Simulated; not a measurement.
AlGaAs2 (R3m) from a database structure, relaxed with r2SCAN. It is trigonal, R3m (No. 160); conventional cell a = 4.013 Å, c = 19.639 Å, 22.83 Å³ an atom. Around Al lie 4 As at 2.45–2.46 Å; around Ga lie 4 As at 2.46 Å; around As lie 1 Al at 2.46 Å and 3 Ga at 2.46 Å; around As lie 3 Al at 2.45 Å and 1 Ga at 2.46 Å.

The axes x, y and z are those of this cell:
```yaml
crystal:
  lattice:
    - [2.00657, 1.15849, 6.54619]
    - [-2.00657, 1.15849, 6.54619]
    - [0.00000, -2.31699, 6.54619]
  atoms:
    - { symbol: Al, position: [0.99967, 0.99967, 0.99967] }
    - { symbol: Ga, position: [0.50019, 0.50019, 0.50019] }
    - { symbol: As, position: [0.12486, 0.12486, 0.12486] }
    - { symbol: As, position: [0.62528, 0.62528, 0.62528] }
```

Unstrained: With PBE the gap is 0.882 eV and direct, at Γ. With r2SCAN the gap is 1.339 eV and direct, at Γ. HSE06 gives a direct gap of 1.721 eV at Γ. Meshes: PBE 8×8×8, r2SCAN 8×8×8, HSE06 6×6×6. Strains are changes of length per length. After each strain the atoms were relaxed again with r2SCAN within the symmetry that the strain leaves, so tilts or polar shifts that break it weren't tested; points keep the names that they have in the unstrained zone. No spin polarisation and no zero-point or thermal motion.

Question: Apply isotropic +3.44 % on every length. How far does the gap move, against the unstrained cell?

Answer: PBE: the gap goes from 0.882 to 0.273 eV (-0.609 eV). r2SCAN: the gap goes from 1.339 to 0.700 eV (-0.639 eV). The r2SCAN energy rises by 50.1 meV an atom.

Spin-orbit coupling is left out.

Wall time of the runs with 4 atoms in the input: PBE single point (2 runs), 4.7 to 8.8 s each; r2SCAN single point (2 runs), 10 to 24 s each; HSE06 single point, 2.9 min. They ran on 4 threads of Arm Neoverse N1 or Arm Neoverse V2. Launch command of the longest: `dft run input.yaml --threads 4 --pin off --max-ram 4608MiB --backend cpu --events-out ev --progress --plain --runs-dir out`. Each time covers all that its run computed. The hosts were shared, so the times are rough. The program was a development build.
